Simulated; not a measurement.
CdAg: from pressures at one cell to lattice constants

Space group Pm-3m (No. 221). a = 3.353 Å, b = 3.353 Å, c = 3.353 Å, α = 90.00°, β = 90.00°, γ = 90.00°
| atom | site | symmetry | x | y | z |
| --- | --- | --- | --- | --- | --- |
| Cd | 1b | m-3m | 0.5000 | 0.5000 | 0.5000 |
| Ag | 1a | m-3m | 0.0000 | 0.0000 | 0.0000 |

The runs use the primitive cell with vectors (3.353, 0.000, 0.000), (0.000, 3.353, 0.000), (0.000, 0.000, 3.353) Å, to which the k mesh refers.

Structure from Materials Project entry mp-2642 (possibly hypothetical), not relaxed further.

All-electron LAPW, scalar-relativistic.

The runs use a Γ-centred 11×11×11 k mesh, Fermi–Dirac smearing of 0.05 eV, basis error target 1 meV/atom, no spin polarisation.

With r²SCAN, a Birch–Murnaghan fit over five volumes gives V0 = 18.70 Å³/atom, B0 = 86.7 GPa and B0′ = 5.71. At the listed cell (18.84 Å³/atom) the functionals give these pressures:

```tsv
functional	P (GPa)
r²SCAN	-0.67
LDA	-7.36
PBEsol	-3.55
PBE	2.32
```

Task: Taking the stiffness at this cell, B = B0 + B0′P = 82.9 GPa, to hold for all functionals, estimate each one's zero-pressure volume for this shape.

Result: Murnaghan's form from the cell, V0 = V (1 − B0′P/B)^(−1/B0′), gives LDA 17.54, PBEsol 18.14, PBE 19.43 Å³/atom, against 18.70 for r²SCAN; in length, LDA -2.1 %, PBEsol -1.0 %, PBE +1.3 % from r²SCAN. Each functional's own stiffness differs, by 20 to 30 % at times, and the shifts of volume are uncertain by as much.

Task: A second PBEsol run at V/V(cell) = 0.96 gives -0.05 GPa. Use both PBEsol points to improve its estimate.

Result: The mean modulus over that step is −ΔP/Δln V = 86 GPa. A Murnaghan curve with the same B0′ through both points has B0 = 96 GPa and V0 = 18.08 Å³/atom, which replaces the first estimate of 18.14.

Task: A second PBE run at V/V(cell) = 1.04 gives -0.74 GPa. Use both PBE points to improve its estimate.

Result: The mean modulus over that step is −ΔP/Δln V = 78 GPa. A Murnaghan curve with the same B0′ through both points has B0 = 74 GPa and V0 = 19.40 Å³/atom, which replaces the first estimate of 19.43.

Run times: 10 timed runs behind this (inputs of 2 atoms) took 20 to 38 s of wall time each (median 25 s), on one thread of Arm Neoverse N1 or Arm Neoverse V1. Launch command: `dft run input.yaml --threads 1 --pin off --max-ram 2048MiB --backend cpu --events-out ev --progress --plain --runs-dir out`. The hosts were shared, so the times are rough. The program was a development build.
